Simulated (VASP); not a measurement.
**LiC (strained database structure): a r²SCAN single-point calculation in VASP**

INCAR

```
METAGGA = R2SCAN
NELM = 120
PREC = Accurate
NBANDS = 15
ENCUT = 520
LREAL = .FALSE.
SIGMA = 0.01
LCHARG = .FALSE.
ALGO = Normal
IBRION = -1
ISIF = 2
LASPH = .TRUE.
ISMEAR = 0
EDIFF = 1E-7
NSW = 0
LWAVE = .FALSE.
```

KPOINTS

```
KPOINTS created by Atomic Simulation Environment
0
Gamma
8 8 8
0 0 0
```

KPOINTS_OPT

```
special points
9
Reciprocal
0.0000000000 0.0000000000 0.0000000000 1
0.5000000000 0.5000000000 -0.5000000000 1
0.3635488974 0.6364511026 -0.3635488974 1
-0.3635488974 0.3635488974 0.3635488974 1
0.4524986438 -0.4524986438 0.4524986438 1
0.5475013562 0.4524986438 -0.4524986438 1
0.0000000000 0.5000000000 0.0000000000 1
0.2500000000 0.2500000000 0.2500000000 1
0.5000000000 0.0000000000 0.0000000000 1
```

POSCAR

```
Li C
 1.0000000000000000
    -1.8108172595000001    2.4109782413000000    2.6788736832000000
     1.8108172595000001   -2.4109782413000000    2.6788736832000000
     1.8108172595000001    2.4109782413000000   -2.6788736832000000
 Li  C
   2   2
Cartesian
 -0.0000000000000002  2.4109782413000000  1.2791397470893540
  1.8108172594999996 -0.0000000000000002  1.3997339361106462
 -0.0000000000000000  4.1972660772178054 -0.0000000000000002
 -0.0000000000000000  0.6246904053821948  0.0000000000000000
```

VASP ran with the recommended PBE PAW datasets (14 valence electrons in the cell).

Command

```
mpirun -np 1 vasp_std
```

From OUTCAR

```
k-points           NKPTS =     95   k-points in BZ     NKDIM =     95   number of bands    NBANDS=     15

   NELECT =      14.0000    total number of electrons

   dimension x,y,z NGX =    30 NGY =   30 NGZ =   30
   dimension x,y,z NGXF=    60 NGYF=   60 NGZF=   60

  energy-cutoff  :      520.00
  volume of cell :       46.78
      direct lattice vectors                 reciprocal lattice vectors
    -1.810817260  2.410978241  2.678873683     0.000000000  0.207384700  0.186645605
     1.810817260 -2.410978241  2.678873683     0.276118420  0.000000000  0.186645605
     1.810817260  2.410978241 -2.678873683     0.276118420  0.207384700  0.000000000

 k-points in reciprocal lattice and weights: KPOINTS created by Atomic Simulation Env
   0.00000000  0.00000000  0.00000000       0.002
   0.12500000  0.00000000  0.00000000       0.008
   0.25000000  0.00000000  0.00000000       0.008
   0.37500000  0.00000000  0.00000000       0.008
   0.50000000  0.00000000  0.00000000       0.004
   0.00000000  0.12500000  0.00000000       0.008
   0.12500000  0.12500000  0.00000000       0.016
   0.25000000  0.12500000  0.00000000       0.016
   ...

 E-fermi :  -0.2569

 k-point     1 :       0.0000    0.0000    0.0000
  band No.  band energies     occupation
      1     -45.0590      2.00000
      2     -45.0152      2.00000
      3     -13.3633      2.00000
      4      -2.8256      2.00000
      5      -2.2357      2.00000
      6      -0.7257      2.00000
      7      -0.6226      2.00000
      8       3.3723      0.00000
      9       6.6080      0.00000
     10       8.1969      0.00000
     11      10.1623      0.00000
     12      10.8765      0.00000
     13      13.0692      0.00000
     14      13.3883      0.00000
     15      14.9517      0.00000

 k-point     2 :       0.1250    0.0000    0.0000
  band No.  band energies     occupation
      1     -45.0573      2.00000
      2     -45.0168      2.00000
      3     -13.3389      2.00000
      4      -3.3140      2.00000
      5      -1.8637      2.00000
      6      -0.8128      2.00000
      7      -0.6816      2.00000
      8       3.7425      0.00000
      9       6.5829      0.00000
     10       8.3332      0.00000
     11       9.8817      0.00000
     12      10.9733      0.00000
     13      12.9923      0.00000
     14      13.9081      0.00000
     15      14.1520      0.00000

 k-point     3 :       0.2500    0.0000    0.0000
  band No.  band energies     occupation
      1     -45.0528      2.00000
      2     -45.0209      2.00000
      3     -13.2784      2.00000
      4      -3.9892      2.00000
      5      -1.4735      2.00000
      6      -0.9410      2.00000
      7      -0.8174      2.00000
      8       4.5756      0.00000
      9       6.4799      0.00000
     10       8.6876      0.00000
     11       9.3785      0.00000
     12      11.5000      0.00000
     13      12.0407      0.00000
     14      14.2903      0.00000
     15      15.0607      0.00000

 k-point     4 :       0.3750    0.0000    0.0000
  band No.  band energies     occupation
      1     -45.0465      2.00000
      2     -45.0268      2.00000
      3     -13.2154      2.00000
      4      -4.4923      2.00000
      5      -1.3361      2.00000
      6      -0.9447      2.00000
      7      -0.9133      2.00000
      8       5.3530      0.00000
      9       6.3423      0.00000
     10       8.9189      0.00000
     11       9.1395      0.00000
     12      11.5441      0.00000
     13      12.4739      0.00000
     14      13.7735      0.00000
     15      15.9046      0.00000

 k-point     5 :       0.5000    0.0000    0.0000
  band No.  band energies     occupation
      1     -45.0422      2.00000
      2     -45.0308      2.00000
      3     -13.1885      2.00000
      4      -4.6768      2.00000
      5      -1.3358      2.00000
      6      -0.9953      2.00000
      7      -0.8529      2.00000
      8       5.6616      0.00000
      9       6.2804      0.00000
     10       8.8409      0.00000
     11       9.1823      0.00000
     12      11.8087      0.00000
     13      12.9488      0.00000
     14      13.1453      0.00000
     15      15.8161      0.00000

 k-point     6 :       0.0000    0.1250    0.0000
  band No.  band energies     occupation
      1     -45.0572      2.00000
      2     -45.0166      2.00000
      3     -13.3199      2.00000
      4      -2.9227      2.00000
      5      -2.2923      2.00000
      6      -0.8552      2.00000
      7      -0.7677      2.00000
      8       3.6454      0.00000
      9       6.2646      0.00000
     10       8.3635      0.00000
     11      10.1558      0.00000
     12      10.8527      0.00000
     13      13.4411      0.00000
     14      13.8424      0.00000
     15      14.5390      0.00000

 k-point     7 :       0.1250    0.1250    0.0000
  band No.  band energies     occupation
      1     -45.0538      2.00000
      2     -45.0197      2.00000
      3     -13.2782      2.00000
      4      -3.4790      2.00000
      5      -2.0761      2.00000
      6      -0.9334      2.00000
      7      -0.7880      2.00000
      8       4.1707      0.00000
      9       6.3186      0.00000
     10       8.7378      0.00000
     11      10.0403      0.00000
     12      10.9567      0.00000
     13      12.5322      0.00000
     14      14.2270      0.00000
     15      14.8668      0.00000

 k-point     8 :       0.2500    0.1250    0.0000
  band No.  band energies     occupation
      1     -45.0483      2.00000
      2     -45.0249      2.00000
      3     -13.2158      2.00000
      4      -4.1149      2.00000
      5      -1.8166      2.00000
      6      -1.0481      2.00000
      7      -0.8176      2.00000
      8       4.9418      0.00000
      9       6.2187      0.00000
     10       9.2886      0.00000
     11       9.7342      0.00000
     12      11.0820      0.00000
     13      12.2452      0.00000
     14      14.3732      0.00000
     15      15.6643      0.00000

 k-point     9 :       0.3750    0.1250    0.0000
  band No.  band energies     occupation
      1     -45.0427      2.00000
      2     -45.0301      2.00000
      3     -13.1692      2.00000
      4      -4.5090      2.00000
      5      -1.6593      2.00000
      6      -1.2127      2.00000
      7      -0.7126      2.00000
      8       5.4897      0.00000
      9       6.0851      0.00000
     10       9.2413      0.00000
     11       9.7287      0.00000
     12      11.5449      0.00000
     13      12.8537      0.00000
     14      13.0892      0.00000
     15      16.2306      0.00000

 k-point    10 :       0.5000    0.1250    0.0000
  band No.  band energies     occupation
      1     -45.0440      2.00000
      2     -45.0289      2.00000
      3     -13.1679      2.00000
      4      -4.5655      2.00000
      5      -1.5255      2.00000
      6      -1.3109      2.00000
      7      -0.6440      2.00000
      8       5.6301      0.00000
      9       5.8655      0.00000
     10       8.9933      0.00000
     11       9.8297      0.00000
     12      11.8906      0.00000
     13      12.7512      0.00000
     14      13.0695      0.00000
     15      16.1965      0.00000

 k-point    11 :      -0.3750    0.1250    0.0000
  band No.  band energies     occupation
      1     -45.0499      2.00000
      2     -45.0232      2.00000
      3     -13.2127      2.00000
      4      -4.2911      2.00000
      5      -1.4137      2.00000
      6      -1.2687      2.00000
      7      -0.7185      2.00000
      8       5.1815      0.00000
      9       5.7659      0.00000
     10       9.0774      0.00000
     11       9.4811      0.00000
     12      11.6099      0.00000
     13      12.5417      0.00000
     14      14.3008      0.00000
     15      15.6747      0.00000

 k-point    12 :      -0.2500    0.1250    0.0000
  band No.  band energies     occupation
      1     -45.0550      2.00000
      2     -45.0185      2.00000
      3     -13.2752      2.00000
      4      -3.7863      2.00000
      5      -1.4323      2.00000
      6      -1.1388      2.00000
      7      -0.8317      2.00000
      8       4.3532      0.00000
      9       5.8802      0.00000
     10       8.8774      0.00000
     11       9.4894      0.00000
     12      11.2223      0.00000
     13      12.9990      0.00000
     14      14.3931      0.00000
     15      15.3269      0.00000

 k-point    13 :      -0.1250    0.1250    0.0000
  band No.  band energies     occupation
      1     -45.0576      2.00000
      2     -45.0162      2.00000
      3     -13.3187      2.00000
      4      -3.2199      2.00000
      5      -1.8395      2.00000
      6      -0.9293      2.00000
      7      -0.8203      2.00000
      8       3.7190      0.00000
      9       6.0673      0.00000
     10       8.4411      0.00000
     11       9.9466      0.00000
     12      10.9254      0.00000
     13      13.5604      0.00000
     14      13.7730      0.00000
     15      15.3521      0.00000

 ...

  Total       -0.1584473      0.0955088     -0.1232963      0.0000000      0.0000000      0.0000000
  in kB       -5.4264431      3.2709505     -4.2226067      0.0000000      0.0000000      0.0000000
  external PRESSURE =      -2.1260331 kB  Pullay stress =       0.0000000 kB

 POSITION                                       TOTAL-FORCE (eV/Angst)
 -----------------------------------------------------------------------------------
      0.00000      2.41098      1.27914         0.000000     -0.000000      0.035641
      1.81082      0.00000      1.39973        -0.000000     -0.000000     -0.035641
      0.00000      4.19727      0.00000        -0.000000     -0.184012     -0.000000
      0.00000      0.62469      0.00000        -0.000000      0.184012     -0.000000
 -----------------------------------------------------------------------------------
    total drift:                                0.000000      0.000000     -0.000000

  FREE ENERGIE OF THE ION-ELECTRON SYSTEM (eV)
  ---------------------------------------------------
  free  energy   TOTEN  =       -25.0554153920 eV

  energy  without entropy=      -25.0554153920  energy(sigma->0) =      -25.05541539
```

- gap between bands v and c: 3.77 eV
- least direct gap: 3.99 eV
- pressure: -0.2 GPa
- largest force: 0.18 eV/Å

Band v is the last that the valence electrons fill when counted band by band, and c is the next.

The run took about 4.3 min on one core of a shared host (Intel Xeon Platinum 8488C) and held 0.22 GiB at most.
